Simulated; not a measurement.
CuRh$_{2}$S$_{4}$ under strains and displacements

These are results of DFT PBE, scalar-relativistic, plane waves, PAW, not measurements.

Settings: cutoff 420 eV, Γ-centred mesh 6×6×6 on the computed 14-atom cell, Gaussian smearing of 0.10 eV; no spin polarisation.

Reference cell:

```
CELL_PARAMETERS angstrom
0.00000 4.94500 4.94500
4.94500 0.00000 4.94500
4.94500 4.94500 0.00000
ATOMIC_POSITIONS crystal
Cu 0.00000 0.00000 0.00000
Cu 0.25000 0.25000 0.25000
Rh 0.62500 0.62500 0.62500
Rh 0.12500 0.62500 0.62500
Rh 0.62500 0.62500 0.12500
Rh 0.62500 0.12500 0.62500
S 0.38400 0.38400 0.38400
S 0.40200 0.86600 0.86600
S 0.38400 0.38400 0.84800
S 0.86600 0.40200 0.86600
S 0.84800 0.38400 0.38400
S 0.86600 0.86600 0.86600
S 0.38400 0.84800 0.38400
S 0.86600 0.86600 0.40200
```

Each variant moves atoms of this cell by the vectors given, if any (Å), and then applies a symmetric strain (tensor components, Cartesian axes). The reference cell isn't relaxed at this level. Energies are per atom at zero smearing, counted from the reference cell. Pressure is positive in compression.

1. strain (xx yy zz yz xz xy, %) -2.24 -2.24 -2.24 4.00 4.00 -4.00; moves: Cu1 (0.053, 0.053, -0.053); Cu2 (-0.053, -0.053, 0.053); S7 (0.073, 0.015, -0.005); S8 (-0.015, -0.005, 0.073); S9 (0.005, 0.005, -0.005); S10 (-0.005, -0.073, 0.015); S11 (0.015, 0.005, -0.073); S12 (-0.073, -0.015, 0.005); S13 (0.005, 0.073, -0.015); S14 (-0.005, -0.005, 0.005)
2. strain (xx yy zz yz xz xy, %) -0.16 -0.16 -0.16 0.00 0.00 0.00; moves: Rh3 (-0.151, -0.151, -0.151); Rh4 (-0.151, 0.151, 0.151); Rh5 (0.151, 0.151, -0.151); Rh6 (0.151, -0.151, 0.151); S7 (-0.166, -0.166, -0.166); S8 (0.150, -0.150, -0.150); S9 (0.166, 0.166, -0.166); S10 (-0.150, 0.150, -0.150); S11 (-0.166, 0.166, 0.166); S12 (0.150, 0.150, 0.150); S13 (0.166, -0.166, 0.166); S14 (-0.150, -0.150, 0.150)
3. strain (xx yy zz yz xz xy, %) 2.92 2.92 2.92 0.00 0.00 0.00; moves: S7 (-0.076, -0.076, -0.076); S8 (0.076, -0.076, -0.076); S9 (0.076, 0.076, -0.076); S10 (-0.076, 0.076, -0.076); S11 (-0.076, 0.076, 0.076); S12 (0.076, 0.076, 0.076); S13 (0.076, -0.076, 0.076); S14 (-0.076, -0.076, 0.076)

The reference cell has pressure -1.27 GPa, largest force 0.199 eV/Å and gap none (metal).

| result | ΔE (meV/atom) | P (GPa) | largest force (eV/Å) |
| --- | --- | --- | --- |
| A | 177.5 | -11.55 | 2.39 |
| B | 132.8 | 12.91 | 3.42 |
| C | 483.2 | 1.53 | 5.32 |

(1) Which variant gave which result?

Results:

(1) A is 3, B is 1, C is 2. The pressure falls as the cell grows: from the smallest volume to the largest the variants are 1, 2, 3.

Cost: 4 runs of about 3 core-minutes in all, on Intel Xeon Platinum 8259CL (Skylake/Cascade Lake) (shared hosts).